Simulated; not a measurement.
# InGaP2: how settings move the results

The task here is to estimate one member of a computed series from the others.

Method: DFT r2SCAN, scalar-relativistic, plane waves, PAW for the base; runs at other levels say so in their headings and inputs.

1 further run of the same task is left out (set aside as unsound or not needed).

## The system as given

Symmetry: R3m, No. 160, trigonal system. Conventional cell: a = 4.055 Å, b = 4.055 Å, c = 19.903 Å, α = 90.00°, β = 90.00°, γ = 120.00°. Around In (site symmetry 3m) lie 4 P at 2.52 to 2.58 Å. Ga (site symmetry 3m) has 4 P at 2.38 to 2.45 Å in its first shell of neighbours. P (site symmetry 3m) has 1 Ga at 2.38 Å and 3 In at 2.52 Å in its first shell of neighbours. Around P (site symmetry 3m) lie 3 Ga at 2.45 Å and 1 In at 2.58 Å.

As a file:

```xyz
4
Lattice="2.0274 1.1705 6.6343 -2.0274 1.1705 6.6343 0.0000 -2.3410 6.6343" Properties=species:S:1:pos:R:3 pbc="T T T"
In    0.0000    0.0000    9.9564
Ga    0.0000    0.0000    0.0044
P     0.0000    0.0000    2.3799
P     0.0000    0.0000   12.5381
```

The structure comes from the Materials Project (structure only); it is used as listed.

## The base run, which the others are set against

input.yaml

```yaml
crystal:
  lattice:
    - [2.0273717651, 1.1705036343, 6.6343427726]
    - [-2.0273717651, 1.1705036343, 6.6343427726]
    - [0.0, -2.3410072687, 6.6343427726]
  atoms:
    - { symbol: In, position: [0.500247, 0.500247, 0.500247] }
    - { symbol: Ga, position: [0.000219, 0.000219, 0.000219] }
    - { symbol: P, position: [0.119575, 0.119575, 0.119575] }
    - { symbol: P, position: [0.629958, 0.629958, 0.629958] }
basis:
  ecutwfc: 500
kpoints:
  mp_grid: { grid: [12, 12, 12] }
hamiltonian:
  xc: r2scan
scf:
  occupations: { method: gaussian, width: 0.02 }
output:
  forces: true
  stress: true
  eigenvalues: true
  populations: true
  write_density: true
  write_potential: true
  elf: true
  volumetric_format: npy
```

It was run beforehand and gave: -2730.5103 eV/atom at zero smearing, pressure -1.94 GPa, largest force 0.049 eV/Å, gap on the mesh 0.95 eV, in 7 SCF cycles and 3.5 min.

Set-up of the first run:

input.yaml

```yaml
crystal:
  lattice:
    - [2.0273717651, 1.1705036343, 6.6343427726]
    - [-2.0273717651, 1.1705036343, 6.6343427726]
    - [0.0, -2.3410072687, 6.6343427726]
  atoms:
    - { symbol: In, position: [0.500247, 0.500247, 0.500247] }
    - { symbol: Ga, position: [0.000219, 0.000219, 0.000219] }
    - { symbol: P, position: [0.119575, 0.119575, 0.119575] }
    - { symbol: P, position: [0.629958, 0.629958, 0.629958] }
basis:
  ecutwfc: 420
kpoints:
  mp_grid: { grid: [12, 12, 12] }
hamiltonian:
  xc: lda
scf:
  occupations: { method: gaussian, width: 0.02 }
output:
  forces: true
  stress: true
  eigenvalues: true
```

Launch:

```console
$ dft run input.yaml --threads 1 --pin off --max-ram 2560MiB --backend cpu --events-out ev --progress --plain --runs-dir out
```

Steps of the session up to this table: Functional set to LDA; Functional: PBE; Functional: PBEsol; Functional: HSE06.

One table of the session follows, with a row left open; its other results are not shown here.

It belongs to the step «What the functional changes». 

```
functional  gap on the mesh (eV)  pressure (GPa)  largest force (eV/Å)
    r2SCAN                  0.95            -1.9                 0.049
       LDA                     ?               ?                     ?
       PBE                  0.55             0.1                 0.063
    PBEsol                  0.48            -2.6                 0.057
     HSE06                  1.34            -1.9                 0.094
```

**Question.** Estimate the row for LDA.

The run gave: gap on the mesh (eV): 0.36; pressure (GPa): -4.4; largest force (eV/Å): 0.071. In the column «gap on the mesh (eV)» it is the lowest.

Caveats from the session: Warnings in the runs' records: stress exchange threshold loose, stress scf threshold loose.

Wall time of the runs with 4 atoms in the input, where recorded: LDA single point, 76 s; PBEsol single point, 79 s; PBE single point, 80 s; r2SCAN single point, 91 s; HSE06 single point, 12 min; r2SCAN single point with spin-orbit coupling, 15 min. They ran on one thread of Intel Xeon at 2.5 GHz (Skylake/Cascade Lake) or virtual AMD Turin (Zen 5). This isn't a like-for-like benchmark. The hosts were shared, so the times are rough. The program was a development build.
